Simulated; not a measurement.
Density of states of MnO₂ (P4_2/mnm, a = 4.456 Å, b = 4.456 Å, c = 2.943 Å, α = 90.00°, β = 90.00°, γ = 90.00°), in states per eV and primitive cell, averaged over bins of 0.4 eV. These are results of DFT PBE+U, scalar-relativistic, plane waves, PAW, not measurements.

Settings: cutoff 420 eV, Γ-centred mesh 8×8×12 on the computed 6-atom cell, Gaussian smearing of 0.10 eV; U_eff Mn 3.90 eV on the d shells (Löwdin-orthogonalised atomic orbitals); collinear spin from starting moments 3.05 3.05 0 0 0 0 μB.

The cell is relaxed at this level. The states (both spins) are summed by tetrahedra on a 12×12×18 mesh at the self-consistent density. Energies are bin centres; the table starts no lower than −8 eV and ends at 6 eV, or lower where the solved bands end.

It is a metal at this level.

| E − E_F (eV) | total | O 2p up | O 2p down | Mn 3d up | Mn 3d down | O 2s up | O 2s down |
| --- | --- | --- | --- | --- | --- | --- | --- |
| -7.75 | 0.14 | 0.07 | 0.00 | 0.07 | 0.00 | 0.00 | 0.00 |
| -7.35 | 0.93 | 0.39 | 0.00 | 0.51 | 0.00 | 0.01 | 0.00 |
| -6.95 | 2.62 | 1.02 | 0.00 | 1.55 | 0.00 | 0.01 | 0.00 |
| -6.55 | 2.19 | 0.79 | 0.04 | 1.31 | 0.01 | 0.01 | 0.00 |
| -6.15 | 2.10 | 0.71 | 0.33 | 0.93 | 0.07 | 0.01 | 0.01 |
| -5.75 | 4.86 | 1.21 | 1.33 | 1.94 | 0.22 | 0.01 | 0.02 |
| -5.35 | 5.33 | 0.95 | 1.60 | 2.32 | 0.30 | 0.01 | 0.02 |
| -4.95 | 6.91 | 0.86 | 2.13 | 3.27 | 0.50 | 0.02 | 0.01 |
| -4.55 | 5.46 | 0.79 | 1.86 | 1.99 | 0.69 | 0.03 | 0.01 |
| -4.15 | 5.76 | 1.32 | 1.58 | 2.02 | 0.63 | 0.07 | 0.01 |
| -3.75 | 2.76 | 0.40 | 1.46 | 0.48 | 0.31 | 0.01 | 0.02 |
| -3.35 | 4.84 | 1.10 | 2.51 | 0.66 | 0.39 | 0.03 | 0.03 |
| -2.95 | 5.46 | 2.05 | 2.17 | 0.76 | 0.28 | 0.04 | 0.02 |
| -2.55 | 3.69 | 1.44 | 1.61 | 0.36 | 0.17 | 0.01 | 0.01 |
| -2.15 | 2.99 | 1.25 | 1.18 | 0.33 | 0.16 | 0.01 | 0.01 |
| -1.75 | 3.08 | 0.75 | 1.79 | 0.17 | 0.28 | 0.02 | 0.01 |
| -1.35 | 3.95 | 1.56 | 1.80 | 0.26 | 0.23 | 0.03 | 0.01 |
| -0.95 | 5.41 | 2.63 | 2.15 | 0.40 | 0.14 | 0.03 | 0.01 |
| -0.55 | 4.02 | 2.75 | 0.87 | 0.31 | 0.03 | 0.02 | 0.00 |
| -0.15 | 2.60 | 1.87 | 0.32 | 0.36 | 0.01 | 0.03 | 0.00 |
| 0.25 | 0.68 | 0.21 | 0.04 | 0.36 | 0.00 | 0.07 | 0.00 |
| 0.65 | 0.89 | 0.34 | 0.00 | 0.45 | 0.00 | 0.08 | 0.00 |
| 1.05 | 1.03 | 0.45 | 0.00 | 0.49 | 0.00 | 0.08 | 0.00 |
| 1.45 | 1.35 | 0.63 | 0.00 | 0.61 | 0.00 | 0.08 | 0.00 |
| 1.85 | 0.96 | 0.49 | 0.00 | 0.41 | 0.00 | 0.04 | 0.00 |
| 2.25 | 3.59 | 0.80 | 0.07 | 0.58 | 2.04 | 0.04 | 0.03 |
| 2.65 | 6.74 | 1.24 | 0.31 | 0.82 | 4.22 | 0.02 | 0.08 |
| 3.05 | 6.41 | 0.87 | 0.49 | 0.55 | 4.34 | 0.01 | 0.09 |
| 3.45 | 4.47 | 0.00 | 0.77 | 0.00 | 3.56 | 0.00 | 0.09 |
| 3.85 | 2.68 | 0.00 | 0.59 | 0.00 | 1.97 | 0.00 | 0.08 |
| 4.25 | 2.31 | 0.00 | 0.68 | 0.00 | 1.53 | 0.00 | 0.07 |
| 4.65 | 2.23 | 0.00 | 0.78 | 0.00 | 1.39 | 0.00 | 0.03 |
| 5.05 | 1.33 | 0.00 | 0.51 | 0.00 | 0.80 | 0.00 | 0.01 |
| 5.45 | 0.20 | 0.00 | 0.08 | 0.00 | 0.12 | 0.00 | 0.00 |

The columns after the total are the main Löwdin projections on the occupied valence shells of the potentials; 2 others are left out. The rest of the total lies in those, in shells that are empty in the free atom, which aren't projected, and between the atoms.

The state reached may not be the lowest one. Moments started parallel, and an antiferromagnetic order may lie lower.

Only this magnetic start was tried.

Cost: 1 run of about 2.4 core-minutes, on Arm Neoverse V1 (shared hosts).